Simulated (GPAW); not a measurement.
Crystal: Sn.

```xyz
2
Lattice="0.0000 3.2333 3.2333 3.2333 0.0000 3.2333 3.2333 3.2333 0.0000" Properties=species:S:1:pos:R:3 pbc="T T T"
Sn    4.8500    4.8500    4.8500
Sn    3.2333    3.2333    3.2333
```

This isn't the form of Sn at room conditions, which is tetragonal (white tin).

* Program: GPAW 26.7.0
* Task: relaxation of cell and atoms
* Functional: RPBE
* Dispersion: D4
* Potentials or basis: the program's PAW data sets (release 1.2.1) made for this functional
* Cutoff: 600 eV
* Basis: pw
* k mesh: 7 × 7 × 7
* Occupations: fermi-dirac, width 0.05 eV
* Spin: no spin polarisation

At the start: pressure 1.7 GPa; volume 33.80 Å³/atom.

**Question.** How do energy, volume and symmetry change on relaxing?

**Answer.** Over 3 steps the energy falls by 6.7 meV/atom and the volume is 35.05 Å³/atom (+3.7 %); space group Fd-3m (No. 227, to 0.05 Å).

Step by step:
| step | energy change (eV) | largest force (eV/Å) | pressure (GPa) | volume (Å³) |
| --- | --- | --- | --- | --- |
| 1 | 0.0000 | 0.0000 | 1.68 | 67.61 |
| 2 | -0.0049 | 0.0000 | 1.32 | 68.12 |
| 3 | -0.0134 | 0.0000 | 0.07 | 70.10 |

Final structure:
```yaml
crystal:
  lattice:
    - [0.00000, 3.27265, 3.27265]
    - [3.27265, 0.00000, 3.27265]
    - [3.27265, 3.27265, 0.00000]
  atoms:
    - { symbol: Sn, position: [0.75000, 0.75000, 0.75000] }
    - { symbol: Sn, position: [0.50000, 0.50000, 0.50000] }
```

Caveat: the real-space grid changes only in steps as the cell moves; pairwise dispersion overbinds metals, which lowers pressure and volume.

The RPBE+D4 cell relaxation behind this (2 atoms in its input) took 97 s on one thread of Arm Neoverse N1. The host was shared with other jobs, which can slow a run.
